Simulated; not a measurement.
## Magnetic orders of NbCo₂

Level of theory: DFT PBE, scalar-relativistic, plane waves, PAW.

```
Nb Co
1.0
     0.00000    3.38700    3.38700
     3.38700    0.00000    3.38700
     3.38700    3.38700    0.00000
Nb Co
2 4
Direct
  0.50000 0.50000 0.50000
  0.75000 0.75000 0.75000
  0.12500 0.12500 0.12500
  0.62500 0.12500 0.12500
  0.12500 0.12500 0.62500
  0.12500 0.62500 0.12500
```

The plane-wave cutoff is 420 eV, the Γ-centred k-mesh is 10×10×10 and the occupation rule is Gaussian smearing, 0.1 eV. The list of starting moments (μB, in atom order) is 0 0 3 3 3 3 and the check for lower electronic states after the SCF is off.

All runs keep this geometry, which isn't relaxed for the lowest state (largest force there 0.000 eV/Å, pressure -4.3 GPa) and needn't be a stable compound; relaxing each order can shift differences of a few meV. Signs run over the atoms with starting moments. The large starts are 0 0 4.5 4.5 4.5 4.5 μB. The small starts are 0 0 0.5 0.5 0.5 0.5 μB. Site moments are spin moments in atom-centred spheres that scale with the neighbour distance. The states are those that the runs reached from these starts; a lower one can exist.

```
                                    start ends energy above lowest (meV/atom) site moments (μB) gap on mesh (eV) P (GPa)
                                  no spin non-magnetic                            0.65     none over 0.05             metal     -4.7
                            ferromagnetic ferromagnetic                            0.00      Co +0.29 (×4) metal     -4.3
          large parallel starting moments ferromagnetic                            0.00      Co +0.29 (×4) metal     -4.3
antiferromagnetic in the cell, signs ++--   non-magnetic                            0.65     none over 0.05             metal     -4.7
    ferrimagnetic in the cell, signs +++-  ferromagnetic                            0.00      Co +0.29 (×4) metal     -4.3
          small parallel starting moments ferromagnetic                            0.00      Co +0.29 (×4) metal     -4.3
```

Cost: 6 timed runs behind this (PBE single point; inputs of 6 atoms) took 8.5 s to 5.5 min of wall time each (median 65 s), on one thread of Arm Neoverse V2. Launch command: `dft run input.yaml --threads 1 --pin off --max-ram 2560MiB --backend cpu --events-out ev --progress --plain --runs-dir out`. The hosts were shared, and the program was a development build.
